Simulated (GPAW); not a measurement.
Runs of GPAW 26.7.0 on CdSe (Cadmoselite). Symmetry: P6_3mc, No. 186, hexagonal system. Conventional cell: a = 4.300 Å, b = 4.300 Å, c = 7.020 Å, α = 90.00°, β = 90.00°, γ = 120.00°. Around Cd (site symmetry 3m) lie 4 Se at 2.61 to 2.70 Å. Around Se (site symmetry 3m) lie 4 Cd at 2.61 to 2.70 Å. 

```tsv
task	level	potentials or basis	spin	cell	cutoff (eV)	maxiter	optimizer	fmax	max steps	target pressure	other keys	gap on the mesh (eV)	pressure (GPa)	relaxed volume (Å³/atom)	largest force (eV/Å)
relaxation of cell and atoms	MS2	GPAW PAW data sets (gpaw-data 1.2.1), pw	off	relaxed to 5 GPa	600	150	BFGS	0.01 eV/Å	100	5 GPa	-	1.13	5.0	-	-
band structure	vdW-DF2	GPAW PAW data sets (gpaw-data 1.2.1), pw	SOC, no magnetisation	as given	600	150	-	-	-	-	-	0.37	-	-	0.34
relaxation of cell and atoms	revTPSS+D3	GPAW PAW data sets (gpaw-data 1.2.1), pw	off	relaxed to -2 GPa	600	150	BFGS	0.05 eV/Å	40	-2 GPa	-	0.88	-2.1	-	0.05
single point	TB-mBJ	GPAW PAW data sets for LDA (gpaw-data 1.2.1), pw	off	as given	600	150	-	-	-	-	-	2.02	-	-	-
band structure	PBE	SG15 ONCV 1.2, pw	off	as given	1100	150	-	-	-	-	-	0.69	3.3	-	0.29
band structure	LDA	the program's PAW data sets (release 1.2.1) made for this functional, pw	SOC, no magnetisation	as given	600	150	-	-	-	-	-	0.29	(a)	-	0.26
single point	PBE	GPAW PAW data sets (gpaw-data 1.2.1), pw	off	as given	500	100	-	-	-	-	several, not listed	0.69	2.6	-	0.29
single point	PBE	GPAW PAW data sets (gpaw-data 1.2.1), pw	off	as given	700	50	-	-	-	-	several, not listed	0.69	2.8	-	0.28
relaxation of cell and atoms	PBE	GPAW PAW data sets (gpaw-data 1.2.1), pw	off	relaxed	600	150	FIRE	0.01 eV/Å	100	-	-	0.55	0.0	29.65	0.01
relaxation of cell and atoms	PBE+D3(BJ)	GPAW PAW data sets (gpaw-data 1.2.1), pw	off	relaxed	600	150	BFGS	0.01 eV/Å	100	-	-	0.63	0.0	28.47	0.01
band structure	r2SCAN	GPAW PAW data sets (gpaw-data 1.2.1), pw	SOC, no magnetisation	as given	600	150	-	-	-	-	-	1.05	1.5	-	0.28
band structure	RPBE	the program's PAW data sets (release 1.2.1) made for this functional, pw	SOC, no magnetisation	as given	600	150	-	-	-	-	-	(b)	4.8	-	0.29
```

Alike in all rows: k mesh 5 × 5 × 3; smearing fermi-dirac 0.05 eV.

Problem. Fill in the values left out.

Solution. (a) -2.0; (b) 0.75.

Caveats: the PAW data sets were made with another functional, which shifts forces and pressure a little (some runs); the real-space grid changes only in steps as the cell moves (some runs); spin-orbit coupling was added after a scalar SCF, so levels and gaps hold it while energy, forces, pressure and moments don't (some runs); this program's spin-orbit splittings come out too wide for heavy elements (some runs); a model potential gives levels but no total energy (some runs); the cutoff is short for stress and forces, so pressures can be off by a GPa or more (some runs).

A k mesh can miss the band edges, and rows without SOC leave out spin-orbit coupling on Cd, Se.

The runs don't all hold the same shells in valence.

Cost: 12 timed runs behind this (inputs of 4 atoms) took 24 s to 27 min of wall time each (median 3.1 min), on one thread of Arm Neoverse V1 or Intel Xeon Platinum 8488C (Sapphire Rapids). Among them: PBE single point (2 runs), 24 to 35 s each; LDA band structure, 94 s; RPBE band structure, 3.1 min; PBE+D3(BJ) cell relaxation, 4 min; PBE band structure, 8.2 min; MS2 cell relaxation, 27 min. This isn't a like-for-like benchmark. The hosts were shared with other jobs, which can slow a run.
